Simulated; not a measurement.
## Compressing Ca$_{3}$PbO: a fit and a missing row

Ca$_{3}$PbO, Pm-3m, a = 4.799 Å. The structure is a COD entry; whether it is the stable form wasn't checked. The program: PBEsol, PAW, 420 eV, Γ-centred 8×8×8 mesh on 5 atoms, Gaussian smearing 0.10 eV; no spin polarisation. Symmetry fixes shape and atoms, so the cell is only scaled; pressure is positive in compression.

| V (Å³/atom) | P (GPa) |
| --- | --- |
| 20.784 | ? |
| 21.447 | 1.85 |
| 22.111 | 0.00 |
| 22.774 | -1.58 |
| 23.437 | -2.92 |

Q: Take V0 = 22.111 Å³/atom, fit the third-order Birch–Murnaghan form to the other rows, and predict the missing pressure.

A: With the Eulerian strain f = ½[(V0/V)^(2/3) − 1] and y = P/[3f(1 + 2f)^(5/2)], the form is the line y = B0 + 1.5 B0 (B0′ − 4) f. Rows (f, y): 0.01027, 57.1; -0.00975, 56.7; -0.01904, 56.3. Means f = -0.006173, y = 56.700; Σ(Δf)² = 0.0004487, ΣΔfΔy = 0.01172; the slope is their ratio. y = 56.86 + 26.13 f GPa, so B0 = 56.9 GPa and B0′ = 4 + 2 × (26.13)/(3 × 56.86) = 4.31. At V = 20.784, f = 0.02106, y = 57.41 and P = 4.02 GPa. The run gave 4.03 GPa, so the fit is 0.01 GPa too low, a small miss on the scale of the series. The form still works here, 33 % of the fitted range beyond its end.

Spin–orbit coupling is left out, which can shift energies with elements as heavy as these.

Wall time of the runs with 5 atoms in the input, where recorded: PBEsol single point (4 runs), 5.2 to 6.7 s each; PBEsol cell relaxation, 38 s. They ran on one thread of Arm Neoverse V2. Each time covers all that its run computed. The hosts were shared with other jobs. The program was a development build.
